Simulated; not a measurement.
## From three elastic constants to directional properties of CsCdF3

Level of theory: DFT PBEsol, scalar-relativistic, plane waves, PAW. Settings: 420 eV plane-wave cutoff, Γ-centred 6×6×6 mesh, fixed occupations. No spin polarisation.

Equilibrium structure at this level:
```cif
data_structure
_symmetry_space_group_name_H-M 'Pm-3m'
_symmetry_Int_Tables_number 221
_cell_length_a 4.4616
_cell_length_b 4.4616
_cell_length_c 4.4616
_cell_angle_alpha 90.000
_cell_angle_beta 90.000
_cell_angle_gamma 90.000
_cell_volume 88.81
loop_
_atom_site_label
_atom_site_type_symbol
_atom_site_symmetry_multiplicity
_atom_site_Wyckoff_symbol
_atom_site_fract_x
_atom_site_fract_y
_atom_site_fract_z
_atom_site_occupancy
Cs1 Cs 1 a 0.00000 0.00000 0.00000 1
Cd1 Cd 1 b 0.50000 0.50000 0.50000 1
F1 F 3 c 0.00000 0.50000 0.50000 1
```

With ions relaxed, on the cubic axes: C11 = 109.8, C12 = 38.5, C44 = 21.2 GPa. The density is 5.653 g/cm³. Zone-centre modes weren't checked beside this run.

**Question.** Is the crystal stable against strain, and how anisotropic is it?

**Answer.** Born's conditions hold: C11 + 2C12 = 186.9, C11 − C12 = 71.3 and C44 = 21.2 GPa are all positive. B = (C11 + 2C12)/3 = 62.3 GPa. The two shear moduli are C44 and C′ = (C11 − C12)/2 = 35.6 GPa, so Zener's ratio is A = C44/C′ = 0.59: the shear C44 is the soft one, as in NaCl, KCl, the halide perovskites and the bcc metals V, Nb, Cr and Mo. The Cauchy pressure C12 − C44 is 17.4 GPa; it would vanish for pair forces between atoms on inversion centres at zero pressure, and a positive value is usual with metallic or many-body binding, and where atoms off inversion centres relax under shear, which lowers C44.

**Question.** Give the sound speeds along the three symmetry directions.

**Answer.** The Christoffel equation gives ρv² for each branch:
| direction | branch | ρv² | GPa | v (m/s) |
| --- | --- | --- | --- | --- |
| [100] | L | C11 | 109.8 | 4408 |
| [100] | T (×2) | C44 | 21.2 | 1935 |
| [110] | L | (C11 + C12 + 2C44)/2 | 95.3 | 4107 |
| [110] | T, u ∥ [001] | C44 | 21.2 | 1935 |
| [110] | T, u ∥ [1-10] | (C11 − C12)/2 | 35.6 | 2511 |
| [111] | L | (C11 + 2C12 + 4C44)/3 | 90.5 | 4001 |
| [111] | T (×2) | (C11 − C12 + C44)/3 | 30.8 | 2335 |

**Question.** How does Young's modulus depend on direction?

**Answer.** Inverting gives S11 = 11.137, S12 = -2.893, S44 = 47.259 TPa⁻¹. Along a unit vector (l, m, n), 1/E = S11 − 2(S11 − S12 − S44/2)(l²m² + m²n² + n²l²), where the last bracket is 0, 1/4 and 1/3 for [100], [110] and [111]: E = 90, 63 and 57 GPa. With A < 1 the cube edge is stiffest. For a film on (001), the biaxial modulus is C11 + C12 − 2C12²/C11 = 121 GPa and the normal strain is −2C12/C11 = -0.70 times the in-plane one.

Symmetry holds off the tilts and polar distortions that many cubic perovskites undergo.

Cost: 1 run of about 0.58 core-minutes, on AMD EPYC 7R43 (Zen 3) (shared hosts).